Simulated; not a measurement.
Li: pressure against volume scale

Periodic Kohn-Sham DFT of a crystal at fixed atoms, scaled to volume_scale times the given cell; pressure positive in compression, energy less spherical unpolarised free atoms, largest_vzz the field gradient of largest size among the nuclei. The results are calculated, by an electronic-structure code.

The cell before it is scaled or strained (space group Fm-3m, No. 225):
```
cell vectors (Å)
   0.0000     2.2020     2.2020
   2.2020     0.0000     2.2020
   2.2020     2.2020     0.0000
atoms (fractions of the cell vectors)
Li  0.00000  0.00000  0.00000
```

Settings of every row: method frozen-core PAW; functional PBE; relativity scalar; k mesh 16x16x16; filling fermi-dirac; smearing width 0.05 eV; wave cutoff 420 eV; paw set soft_2.

Atom start moment: 0 on all atoms.

| row | volume scale | V (Å³/atom) | pressure (GPa) |
| --- | --- | --- | --- |
| 1 | 0.95 | 20.286 | -0.06 |
| 2 | 0.975 | 20.82 | ? |
| 3 | 1 | 21.354 | -0.702 |
| 4 | 1.025 | 21.888 | -0.973 |
| 5 | 1.05 | 22.422 | -1.215 |

Question: what pressure should row 2 give?

Worked fit of pressure. Take u = (V_r/V)^(2/3) − 1 with V_r = 21.621 Å³ an atom, which is twice the finite (Eulerian) strain; such expansions in the strain, on which the Birch-Murnaghan equation of state is built, carry the rest volume and the bulk modulus. The shown rows have u = 0.0434, 0.00832, -0.00815, -0.02396. Least squares give pressure = −0.8413 + 16.452 × u + 35.74 × u² GPa; a straight line predicts inner rows, each left out in turn, worse (root mean square 0.025 against 6.8e-05 GPa). All shown rows lie on it to the printed digit. The withheld row has u = 0.02549, so the fit gives −0.8413 + 16.452 × (0.02549) + 35.74 × (0.02549)² = -0.399 GPa.

The calculation gave -0.399 GPa. The fit meets it to the printed digit.

Cost: 5 timed runs behind this took 1.2 to 41 s of wall time each (median 1.6 s), on one thread of AMD EPYC 7B13 (Zen 3). Launch command: `dft run input.yaml --threads 1 --pin off --max-ram 2048MiB --backend cpu --events-out ev --progress --plain --runs-dir out`. The hosts were shared with other jobs. The program was a development build.
